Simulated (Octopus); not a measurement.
# YN under changes of volume

One of the cells (18.567 Å³/atom); the others are scaled copies at fixed shape and fractional positions:

```
Y N
1.0
     0.00000    2.64799    2.64799
     2.64799    0.00000    2.64799
     2.64799    2.64799    0.00000
Y N
1 1
Direct
  0.00000 0.00000 0.00000
  0.25000 0.25000 0.25000
```

The cell comes from a database or a generator and needn't be the stable form of this composition.

- Program: Octopus 16.4
- Functional: PBEsol
- Potentials or basis: pseudodojo_pbesol (PseudoDojo 0.4, PBEsol)
- Grid spacing: 0.129 Å
- k mesh: 9 × 9 × 9
- Occupations: fermi-dirac, width 0.05 eV
- Spin: no spin polarisation

```tsv
volume (Å³/atom)	energy over the lowest point (meV/atom)	gap on the mesh (eV)
17.453	3.19	2.16
17.825	0.00	2.11
18.196	2.74	2.06
18.567	10.45	2.01
18.939	22.93	1.96
19.310	39.48	1.91
19.681	?	?
```

What does the run at 19.681 Å³/atom give?

Energy over the lowest point 59.85 meV/atom; gap on the mesh 1.86 eV.

Worked out: A Birch-Murnaghan fit of order 3 (a polynomial in V^(-2/3)) to the other rows has its minimum at 17.83 Å³/atom with B0 = V·E''(V) = 119 GPa and B' = 4.4. It gives 59.71 meV/atom at 19.681 Å³/atom, against the run's 59.85. A straight line through the other rows of the gap, of slope -2.47 eV per unit of ln V, extrapolates to 1.86 eV, against the run's 1.86.

Energies are extrapolated to zero smearing.

Caveats: an odd mesh through Γ misses points on the zone boundary, where band edges often lie. Spin-orbit coupling on Y is left out.

Time and hardware: 7 timed runs behind this (PBEsol equation of state; inputs of 2 atoms) took 4.6 to 5.2 min of wall time each (median 4.9 min), on one thread of Arm Neoverse V1. Launch command: `OMP_NUM_THREADS=1 octopus > out.log`. The hosts were shared, so the times are rough.
